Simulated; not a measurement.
# AlBO3: a line through an energy map

An exercise on one series of results from a longer session: the logs are not shown, and one member is left open.

Computed with an electronic-structure code (DFT PBE, scalar-relativistic, plane waves, PAW, unless a step's input says otherwise).

1 further run of the same task is left out (set aside as unsound or not needed).

**The starting structure**

It takes space group R-3c (No. 167, trigonal). The conventional cell has a = 4.505 Å, b = 4.505 Å, c = 13.921 Å, α = 90.00°, β = 90.00°, γ = 120.00°. Around Al (site symmetry -3) lie 6 O at 1.95 Å. B (site symmetry 32) is surrounded by 3 O at 1.39 Å. Around O (site symmetry 2) lie 1 B at 1.39 Å and 2 Al at 1.95 Å.

Structure file:

```
CELL_PARAMETERS angstrom
2.25258 1.30053 4.64041
-2.25258 1.30053 4.64041
0.00000 -2.60105 4.64041
ATOMIC_POSITIONS crystal
Al 0.50000 0.50000 0.50000
Al 0.00000 0.00000 0.00000
B 0.75000 0.75000 0.75000
B 0.25000 0.25000 0.25000
O 0.44229 0.05771 0.75000
O 0.75000 0.44229 0.05771
O 0.05771 0.75000 0.44229
O 0.55771 0.94229 0.25000
O 0.25000 0.55771 0.94229
O 0.94229 0.25000 0.55771
```

This cell was relaxed beforehand with the same method: volume 8.16 Å³/atom, gap on the mesh 5.87 eV.

**Plan of the line**

The energy is mapped over two homogeneous strains (x along [1 0 0], y along [1 2 0], z along [0 0 1] of the conventional cell).

The axes are (1) engineering shear strain xy: 9 values from −22.0 %; (2) strain +e along x and -e along y: 9 values from −11.00 %.

Nothing else is relaxed (fractional coordinates fixed). Energies count from the relaxed crystal. Points are written as (first, second).

The first run:

input.yaml reads:

```yaml
crystal:
  lattice:
    - [1.9332651671, 1.3196924401, 4.6404094437]
    - [-2.0763230619, 1.5674759824, 4.6404094437]
    - [0.1430578948, -2.8871684227, 4.6404094436]
  atoms:
    - { symbol: Al, position: [0.5, 0.5, 0.5] }
    - { symbol: Al, position: [0.0, 0.0, 0.0] }
    - { symbol: B, position: [0.75, 0.75, 0.75] }
    - { symbol: B, position: [0.25, 0.25, 0.25] }
    - { symbol: O, position: [0.4422870124, 0.0577129876, 0.75] }
    - { symbol: O, position: [0.75, 0.4422870124, 0.0577129876] }
    - { symbol: O, position: [0.0577129876, 0.75, 0.4422870124] }
    - { symbol: O, position: [0.5577129876, 0.9422870124, 0.25] }
    - { symbol: O, position: [0.25, 0.5577129876, 0.9422870124] }
    - { symbol: O, position: [0.9422870124, 0.25, 0.5577129876] }
basis:
  ecutwfc: 520.0
kpoints:
  mp_grid: { grid: [6, 6, 6] }
hamiltonian:
  xc: pbe
scf:
  occupations: { method: gaussian, width: 0.05 }
output:
  forces: true
  stress: true
  eigenvalues: true
```

The run is started by

```
$ dft run input.yaml --threads 2 --pin off --max-ram 4096MiB --backend cpu --events-out ev --progress --plain --runs-dir out
```

Steps of the session up to this table: Point (−11.0 %, −11.00 %); The run at (−11.0 %, −8.25 %); Grid point (−11.0 %, −5.50 %); Grid point (−11.0 %, −2.75 %); Point (−11.0 %, 0.00 %); The run at (−11.0 %, 2.75 %); The run at (−11.0 %, 5.50 %); Grid point (−11.0 %, 8.25 %); Point (−11.0 %, 11.00 %).

One of the session's tables, all rows but one given; the rest of the session is left out.

It belongs to the step «The line in numbers». 

```
strain +e along x and -e along y (%)  energy (meV/atom)  slope (meV/atom per %)  pressure (GPa)  band gap on the k-mesh (eV)  largest force on an atom (eV/Å)
                              −11.00                357                     −51            15.0                         4.70                             6.21
                               −8.25                234                     −39             9.5                         4.98                             4.10
                               −5.50                  ?                       ?               ?                            ?                                ?
                               −2.75                 90                     −14             3.5                         5.45                             1.83
                                0.00                 70                      −1             2.9                         5.58                             2.10
                                2.75                 86                      12             3.7                         5.62                             2.83
                                5.50                138                      26             5.9                         5.50                             3.66
                                8.25                230                      41             9.6                         5.10                             4.50
                               11.00                364                      57            14.8                         4.52                             5.62
```

**Question.** Estimate the row for strain +e along x and -e along y (%) = −5.50.

Worked estimate for «energy (meV/atom)». A straight line through the neighbours (−8.25, 234) and (−2.75, 90) gives 234 + (90 − 234) × (−5.50 − −8.25) / (−2.75 − −8.25) = 162; a parabola fitted to 4 rows on both sides gives 145.

As computed: energy (meV/atom): 145; slope (meV/atom per %): −26; pressure (GPa): 5.7; band gap on the k-mesh (eV): 5.25; largest force on an atom (eV/Å): 2.52. In «energy (meV/atom)» the line misses by +17 and the parabola by +0.

Energies count from the relaxed crystal. Slopes come from the forces (and the stress, where the cell changes), not from differences of energies.

Divided by the reference volume, that is a stiffness of about 920 GPa for this pattern of strain, with the ions clamped. The highest point computed, at 11.00 %, lies 294 meV/atom above the lowest.

Timing: 11 timed runs behind this (inputs of 10 atoms) needed 8.2 s to 6.8 min of wall time each (median 9.5 s), on 2 threads of Arm Neoverse V2. For example: PBE single point (9 runs), 8.2 to 12 s each; PBE cell relaxation, 20 s. This isn't a like-for-like benchmark. The hosts were shared with other jobs. The program was a development build.
